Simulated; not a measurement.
## ThB$_{2}$Ru$_{3}$: levels along high-symmetry lines

```
Th B Ru
1.0
     5.52800    0.00000    0.00000
    -2.76400    4.78739    0.00000
     0.00000    0.00000    3.07000
Th B Ru
1 2 3
Cartesian
  0.0000 0.0000 0.0000
  0.0000 3.1916 0.0000
  2.7640 1.5958 0.0000
  2.7640 0.0000 1.5350
  1.3820 2.3937 1.5350
  -1.3820 2.3937 1.5350
```

Atom numbers follow the list: Th1, B2, B3, Ru4, Ru5, Ru6.

The cell is COD entry 4331431, as deposited and not checked against the literature; nothing was relaxed.

No spin–orbit coupling, which matters for the heavy atoms here.

Theory: DFT, PBE, all-electron LAPW, scalar-relativistic.

Sampling and basis: a Γ-centred 6×6×9 k mesh, Fermi–Dirac smearing of 0.05 eV, basis error target 0.5 meV/atom, no spin polarisation.

Points in fractions of the reciprocal vectors of this cell: Γ (0, 0, 0), M (0.5, 0, 0), K (0.333, 0.333, 0), A (0, 0, 0.5), L (0.5, 0, 0.5), H (0.333, 0.333, 0.5). The path joins them by straight lines in the order Γ–M–K–Γ–A–L–H–A–L; legs that retrace an earlier one aren't tabulated. Energies are in eV from the Fermi level.

(1) Metal or insulator at this level of theory?

(2) Tabulate bands 70 to 77, counted from the lowest band of the run, along the path.

## Answers

(1) No gap opens: metallic or semimetallic.

(2) 
```json
{"k (1/Å)": "0.00", "point": "Γ", "band 70": "-0.92", "band 71": "-0.92", "band 72": "0.09", "band 73": "0.09", "band 74": "0.31", "band 75": "0.32", "band 76": "0.32", "band 77": "0.44"}
{"k (1/Å)": "0.16", "point": "", "band 70": "-1.06", "band 71": "-0.89", "band 72": "-0.34", "band 73": "0.04", "band 74": "0.06", "band 75": "0.07", "band 76": "0.24", "band 77": "0.38"}
{"k (1/Å)": "0.33", "point": "", "band 70": "-1.38", "band 71": "-0.85", "band 72": "-0.84", "band 73": "-0.54", "band 74": "-0.39", "band 75": "-0.14", "band 76": "0.08", "band 77": "0.16"}
{"k (1/Å)": "0.49", "point": "", "band 70": "-1.34", "band 71": "-1.21", "band 72": "-1.08", "band 73": "-1.00", "band 74": "-0.55", "band 75": "-0.49", "band 76": "-0.07", "band 77": "0.14"}
{"k (1/Å)": "0.66", "point": "M", "band 70": "-1.64", "band 71": "-1.57", "band 72": "-1.00", "band 73": "-0.89", "band 74": "-0.84", "band 75": "-0.48", "band 76": "-0.11", "band 77": "0.13"}
{"k (1/Å)": "0.75", "point": "", "band 70": "-1.59", "band 71": "-1.48", "band 72": "-1.00", "band 73": "-0.87", "band 74": "-0.81", "band 75": "-0.48", "band 76": "-0.06", "band 77": "0.08"}
{"k (1/Å)": "0.85", "point": "", "band 70": "-1.63", "band 71": "-1.48", "band 72": "-1.00", "band 73": "-0.81", "band 74": "-0.73", "band 75": "-0.44", "band 76": "-0.07", "band 77": "0.02"}
{"k (1/Å)": "0.94", "point": "", "band 70": "-1.67", "band 71": "-1.60", "band 72": "-0.99", "band 73": "-0.73", "band 74": "-0.63", "band 75": "-0.36", "band 76": "-0.27", "band 77": "0.08"}
{"k (1/Å)": "1.04", "point": "K", "band 70": "-1.69", "band 71": "-1.69", "band 72": "-0.99", "band 73": "-0.62", "band 74": "-0.62", "band 75": "-0.40", "band 76": "-0.32", "band 77": "0.10"}
{"k (1/Å)": "1.22", "point": "", "band 70": "-1.49", "band 71": "-1.33", "band 72": "-1.03", "band 73": "-1.00", "band 74": "-0.47", "band 75": "-0.34", "band 76": "-0.23", "band 77": "0.05"}
{"k (1/Å)": "1.41", "point": "", "band 70": "-1.40", "band 71": "-0.94", "band 72": "-0.84", "band 73": "-0.73", "band 74": "-0.57", "band 75": "-0.05", "band 76": "-0.04", "band 77": "0.05"}
{"k (1/Å)": "1.60", "point": "", "band 70": "-1.10", "band 71": "-0.88", "band 72": "-0.44", "band 73": "-0.05", "band 74": "0.02", "band 75": "0.06", "band 76": "0.21", "band 77": "0.34"}
{"k (1/Å)": "1.79", "point": "Γ", "band 70": "-0.92", "band 71": "-0.92", "band 72": "0.09", "band 73": "0.09", "band 74": "0.31", "band 75": "0.32", "band 76": "0.32", "band 77": "0.44"}
{"k (1/Å)": "2.05", "point": "", "band 70": "-0.87", "band 71": "-0.87", "band 72": "-0.41", "band 73": "-0.41", "band 74": "0.02", "band 75": "0.93", "band 76": "1.13", "band 77": "1.13"}
{"k (1/Å)": "2.30", "point": "", "band 70": "-0.95", "band 71": "-0.95", "band 72": "-0.74", "band 73": "-0.74", "band 74": "-0.55", "band 75": "0.53", "band 76": "0.53", "band 77": "1.04"}
{"k (1/Å)": "2.56", "point": "", "band 70": "-1.29", "band 71": "-1.29", "band 72": "-1.00", "band 73": "-0.61", "band 74": "-0.61", "band 75": "-0.49", "band 76": "-0.49", "band 77": "0.86"}
{"k (1/Å)": "2.82", "point": "A", "band 70": "-1.25", "band 71": "-1.25", "band 72": "-1.17", "band 73": "-1.08", "band 74": "-1.08", "band 75": "-0.56", "band 76": "-0.56", "band 77": "0.87"}
{"k (1/Å)": "2.98", "point": "", "band 70": "-1.50", "band 71": "-1.15", "band 72": "-1.02", "band 73": "-0.99", "band 74": "-0.76", "band 75": "-0.27", "band 76": "-0.10", "band 77": "0.91"}
{"k (1/Å)": "3.14", "point": "", "band 70": "-1.78", "band 71": "-1.28", "band 72": "-1.00", "band 73": "-0.71", "band 74": "-0.20", "band 75": "0.02", "band 76": "0.60", "band 77": "1.12"}
{"k (1/Å)": "3.31", "point": "", "band 70": "-1.84", "band 71": "-1.42", "band 72": "-1.22", "band 73": "-0.42", "band 74": "-0.10", "band 75": "0.24", "band 76": "0.86", "band 77": "1.19"}
{"k (1/Å)": "3.47", "point": "L", "band 70": "-1.80", "band 71": "-1.48", "band 72": "-1.37", "band 73": "-0.30", "band 74": "-0.26", "band 75": "0.40", "band 76": "0.94", "band 77": "1.15"}
{"k (1/Å)": "3.57", "point": "", "band 70": "-1.69", "band 71": "-1.35", "band 72": "-1.26", "band 73": "-0.34", "band 74": "-0.26", "band 75": "0.43", "band 76": "0.94", "band 77": "1.10"}
{"k (1/Å)": "3.66", "point": "", "band 70": "-1.47", "band 71": "-1.11", "band 72": "-1.02", "band 73": "-0.44", "band 74": "-0.28", "band 75": "0.51", "band 76": "0.95", "band 77": "0.96"}
{"k (1/Å)": "3.76", "point": "", "band 70": "-1.19", "band 71": "-0.88", "band 72": "-0.80", "band 73": "-0.57", "band 74": "-0.41", "band 75": "0.57", "band 76": "0.80", "band 77": "0.98"}
{"k (1/Å)": "3.85", "point": "H", "band 70": "-0.88", "band 71": "-0.88", "band 72": "-0.71", "band 73": "-0.71", "band 74": "-0.51", "band 75": "0.60", "band 76": "0.75", "band 77": "1.01"}
{"k (1/Å)": "4.04", "point": "", "band 70": "-1.74", "band 71": "-0.94", "band 72": "-0.61", "band 73": "-0.58", "band 74": "-0.28", "band 75": "0.45", "band 76": "0.81", "band 77": "0.98"}
{"k (1/Å)": "4.23", "point": "", "band 70": "-2.00", "band 71": "-1.09", "band 72": "-0.80", "band 73": "-0.79", "band 74": "-0.01", "band 75": "0.07", "band 76": "0.66", "band 77": "1.06"}
{"k (1/Å)": "4.42", "point": "", "band 70": "-1.50", "band 71": "-1.12", "band 72": "-1.02", "band 73": "-1.01", "band 74": "-0.66", "band 75": "-0.15", "band 76": "-0.03", "band 77": "0.93"}
{"k (1/Å)": "4.61", "point": "A", "band 70": "-1.25", "band 71": "-1.25", "band 72": "-1.17", "band 73": "-1.08", "band 74": "-1.08", "band 75": "-0.56", "band 76": "-0.56", "band 77": "0.87"}
```

Timing: the run behind this (6 atoms in its input) took 88 s on 2 threads (processor not recorded). The program was a development build.
